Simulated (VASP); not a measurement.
Write the native input for VASP 6.6.1 that does the following.

* Task: single point
* Functional: PBE
* Potentials or basis: VASP PAW PBE potentials, release 64 (Hg, Ni)
* Cutoff: 520 eV
* k mesh: 9 × 9 × 9
* Occupations: fermi-dirac, width 0.05 eV
* Spin: collinear spin, ferromagnetic start
* Starting moments: [0.0, 1.0] μB
* Further INCAR settings: ALGO = Normal; EDIFF = 1e-07; NBANDS = 22

The structure of NiHg lies in POSCAR:

```
NiHg
1.0
    2.9839906166      0.0000000000      0.0000000000
    0.0000000000      2.9839906166      0.0000000000
    0.0000000000      0.0000000000      3.1400000000
Hg Ni
1 1
Direct
    0.0054630000     -0.0017620000      0.0209730000
    0.5069550000      0.4898170000      0.5054280000
```

The cell isn't the ideal one: atoms moved at random, drawn with an rms of 0.05 Å.

One way to write it, as run:

INCAR

```
SYSTEM = NiHg
ALGO = Normal
EDIFF = 1E-7
ENCUT = 520
GGA = PE
ISIF = 2
ISMEAR = -1
ISPIN = 2
LASPH = .True.
LCHARG = .False.
LMAXMIX = 4
LORBIT = 11
LREAL = .False.
LWAVE = .False.
MAGMOM = 0 1
NBANDS = 22
NELM = 120
PREC = Accurate
SIGMA = 0.05
```

KPOINTS

```
k-points
0
Gamma
  9 9 9
  0 0 0
```

Potentials or basis: VASP PAW PBE potentials, release 64 (Hg, Ni).

Launch:

```bash
$ cat potpaw_PBE.64/Hg/POTCAR potpaw_PBE.64/Ni/POTCAR > POTCAR
$ mpirun -np 1 vasp_std > vasp.out
```

It gave:

```json
{
 "Pressure": "20.3 GPa",
 "Largest force": "0.475 eV/Å",
 "Band gap on the k mesh": "none (metal or under the smearing width)",
 "Net moment": "0.00 μB per cell",
 "Valence electrons inside the program's atomic spheres": "Hg 10.73; Ni 9.29"
}
```

Run time: 8.4 min on 1 thread of AMD EPYC 7R43 64-Core Processor (Zen 3) (shared host), peak memory 0.38 GiB.
